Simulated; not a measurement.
Write the native input for the program that does the following.

```
Task                : band structure
Functional          : r2SCAN
Potentials or basis : all-electron LAPW, scalar-relativistic
Cutoff              : 291 eV (chosen from the basis error)
Basis error allowed : 0.002 eV/atom
k mesh              : 8 × 8 × 4
Occupations         : fermi-dirac, width 0.05 eV
Spin                : no spin polarisation
```

The system is Ge.

```
CELL_PARAMETERS angstrom
3.99759 0.00000 0.00000
-1.99879 3.46201 0.00000
0.00000 0.00000 6.59938
ATOMIC_POSITIONS crystal
Ge 0.33333 0.66667 0.93710
Ge 0.66667 0.33333 0.43710
Ge 0.33333 0.66667 0.56290
Ge 0.66667 0.33333 0.06290
```

This isn't the form of Ge at room conditions, which is diamond.

One way to write it, as run:

input.yaml

```yaml
crystal:
  lattice:
    - [3.9975858431, 0.0, 0.0]
    - [-1.9987929216, 3.462010894, 0.0]
    - [0.0, 0.0, 6.59937795]
  atoms:
    - { symbol: Ge, position: [0.3333333333, 0.6666666667, 0.93709875] }
    - { symbol: Ge, position: [0.6666666667, 0.3333333333, 0.43709875] }
    - { symbol: Ge, position: [0.3333333333, 0.6666666667, 0.56290125] }
    - { symbol: Ge, position: [0.6666666667, 0.3333333333, 0.06290125] }
kpoints:
  mp_grid: { grid: [8, 8, 4] }
  band_path:
    path:
      - [0.0, 0.0, 0.0]
      - [0.5, 0.0, 0.0]
      - [0.3333333333, 0.3333333333, 0.0]
      - [0.0, 0.0, 0.0]
      - [0.0, 0.0, 0.5]
      - [0.5, 0.0, 0.5]
      - [0.3333333333, 0.3333333333, 0.5]
      - [0.0, 0.0, 0.5]
    npoints: 8
scf:
  occupations: { method: fermi_dirac, width: 0.05 }
hamiltonian:
  xc: r2scan
  pseudopotentials: { kind: all_electron, lapw: { basis_error: 0.002 } }
output:
  forces: true
  stress: true
  eigenvalues: true
```

Potentials or basis: all-electron LAPW, scalar-relativistic.

Run with:

```console
$ dft run input.yaml --threads 2 --pin off --max-ram 8192MiB --backend cpu --events-out ev --progress --plain --runs-dir out
```

It gave:

- Pressure: 0.0 GPa
- Largest force: 0.005 eV/Å
- Band gap on the k mesh: 0.09 eV, direct
- Band gap along the path: 0.09 eV, direct

Wall time 26 s on 2 threads of Arm Neoverse V2 (shared host), peak memory 0.54 GiB.
